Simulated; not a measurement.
A first try at a calculation of the elastic constants of ZnS, space group F-43m, using the Python package of the program (0.2.0).

The script, `zns_elastic.py`:
```python
"""Elastic constants of ZnS."""

from dataclasses import replace

import dft as az
import numpy as np


def main() -> None:
    lattice = az.Lattice.of(
        (0.0, 2.702, 2.702),
        (2.702, 0.0, 2.702),
        (2.702, 2.702, 0.0),
    )
    sites = [
        ("Zn", (0.25, 0.25, 0.25)),
        ("S", (0.0, 0.0, 0.0)),
    ]
    zns = az.Crystal(lattice=lattice)
    for symbol, position in sites:
        zns = zns.atom(symbol, position)

    setup = zns.calculation()
    setup = setup.occupations("fixed")
    setup = setup.functional("pbe")
    setup = setup.basis(510)
    setup = setup.pseudopotentials("paw")
    setup = setup.kpoints(8, 8, 8)
    # first bring the cell to zero stress
    rest = setup.relax(cell=True, max_steps=30).run().lattice
    relaxed = az.Crystal(lattice=az.Lattice.of(rest.cell_ang))
    for site in rest.sites:
        relaxed = relaxed.atom(site.symbol, site.position_frac)
    setup = replace(setup, crystal=relaxed)
    print("relaxed volume {:.3f} A^3".format(abs(np.linalg.det(rest.cell_ang))))
    res = setup.elastic(az.ElasticMode.RELAXED_ION, amplitude=1.0).run()
    elastic = res.elastic

    print("C_ij (GPa), Voigt order xx yy zz yz xz xy")
    for row in elastic.c_gpa:
        print(" ".join(f"{value:8.1f}" for value in row))
    print("smallest eigenvalue of C:", round(elastic.stability.min_eigenvalue_gpa, 1), "GPa; tensor positive definite:", elastic.stability.min_eigenvalue_gpa > 0)
    # averaged moduli need a positive definite tensor
    if elastic.stability.min_eigenvalue_gpa > 0:
        for name, value in elastic.moduli.to_plain().items():
            print(f"{name:14s} {value:9.3f}")


if __name__ == "__main__":
    main()
```

```console
$ python zns_elastic.py
relaxed volume 40.308 A^3
Traceback (most recent call last):
  File "zns_elastic.py", line 50, in <module>
    main()
    ~~~~^^
  File "zns_elastic.py", line 36, in main
    res = setup.elastic(az.ElasticMode.RELAXED_ION, amplitude=1.0).run()
  ...
dft.RefusalError: invalid value for `elastic.amplitude`: must be finite and in (0, 0.1); got 1
```
(Library frames cut from the traceback.)

Why does it end like this?

The fault: amplitude in per cent. The correction:

```diff
--- before
+++ after
@@ -35,3 +35,3 @@
     print("relaxed volume {:.3f} A^3".format(abs(np.linalg.det(rest.cell_ang))))
-    res = setup.elastic(az.ElasticMode.RELAXED_ION, amplitude=1.0).run()
+    res = setup.elastic(az.ElasticMode.RELAXED_ION).run()
     elastic = res.elastic
```

The mended script runs so:

```console
$ python zns_elastic.py
relaxed volume 40.308 A^3
C_ij (GPa), Voigt order xx yy zz yz xz xy
    97.0     55.9     55.9     -0.0      0.0     -0.0
    55.9     97.0     55.9     -0.0     -0.0     -0.0
    55.9     55.9     97.0     -0.0     -0.0     -0.0
     0.0     -0.0      0.0     46.0      0.0      0.0
     0.0      0.0      0.0      0.0     46.0      0.0
     0.0      0.0      0.0      0.0      0.0     46.0
smallest eigenvalue of C: 41.1 GPa; tensor positive definite: True
k_voigt_gpa       69.628
k_reuss_gpa       69.628
k_hill_gpa        69.628
g_voigt_gpa       35.831
g_reuss_gpa       30.763
g_hill_gpa        33.297
youngs_gpa        86.157
poisson            0.294
```

Caveats:
- With fixed filling the reported Fermi level is the top filled level among the k-points of the SCF.
- A positive definite tensor excludes instabilities under uniform strain alone; phonons elsewhere in the zone can still be imaginary.
- Of the deposited cell: the entry's cell lengths or inner coordinates differ somewhat from later room-temperature determinations.
- The starting cell is as deposited in a crystallographic database; the results hold for this polymorph, which needn't be the stable one.
- The constants belong to the cell that was strained; where it wasn't relaxed first it may be under stress.
- It ran for 3 min on 1 thread of Arm Neoverse N1, on a shared host, peak memory 0.48 GiB.

(A comment or docstring line of the script was reworded after the run, the code is as it ran.)
